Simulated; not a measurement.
**Relaxing SrLi2SnS4**

Level of theory: DFT PBE, scalar-relativistic, plane waves, PAW. Cutoff 420 eV, Γ-centred k mesh, Gaussian smearing, no spin polarisation in the final step.

The start is a database structure of SrLi2SnS4, space group I-42m (No. 121).

```
Li Sr Sn S
1.0
    -3.32950    3.32950    3.95900
     3.32950   -3.32950    3.95900
     3.32950    3.32950   -3.95900
Li Sr Sn S
2 1 1 4
Direct
  0.25000 0.75000 0.50000
  0.75000 0.25000 0.50000
  0.50000 0.50000 0.00000
  0.00000 0.00000 0.00000
  0.03526 0.03526 0.41320
  0.96474 0.37794 0.00000
  0.62206 0.62206 0.58680
  0.37794 0.96474 0.00000
```

Steps on the 6×6×6 mesh (8 atoms). 4 of 6 steps are shown, and the free energy counts from the last. Trial steps that were taken back and renewals of the plane-wave basis can be among the rows.

```tsv
step	ΔF (meV/atom)	V (Å³/atom)	P (GPa)	largest force component (eV/Å)
1	7.8	21.94	2.35	0.289
2	0.3	22.79	-0.20	0.065
3	0.1	22.75	-0.04	0.005
6	0.0	22.76	0.01	0.000
```

A final relaxation ran on a 6×6×6 mesh. The relaxed crystal, I-42m (No. 121):

Space group I-42m (No. 121). a = 6.700 Å, b = 6.700 Å, c = 8.110 Å, α = 90.00°, β = 90.00°, γ = 90.00°
| atom | site | symmetry | x | y | z |
| --- | --- | --- | --- | --- | --- |
| Li | 4d | -4.. | 0.5000 | 0.0000 | 0.2500 |
| Sr | 2b | -42m | 0.0000 | 0.0000 | 0.5000 |
| Sn | 2a | -42m | 0.0000 | 0.0000 | 0.0000 |
| S | 8i | ..m | 0.2085 | 0.2085 | 0.8285 |

For SrLi2SnS4, the volume per atom is 22.76 Å³, the density is 3.18 g/cm³ and the energy over the elements is -1.244 eV/atom. The gap on the 6×6×6 mesh is 2.43 eV.

The zero of energy is the elements' standard structures at the same level; no fitted shifts are applied.

The final run used a 6×6×6 mesh on its 8-atom cell and 0.02 eV smearing.

A structure relaxed within its symmetry needn't be a true minimum.

Cost: 3 runs of about 2.8 core-minutes in all, on Arm Neoverse V1 (shared hosts).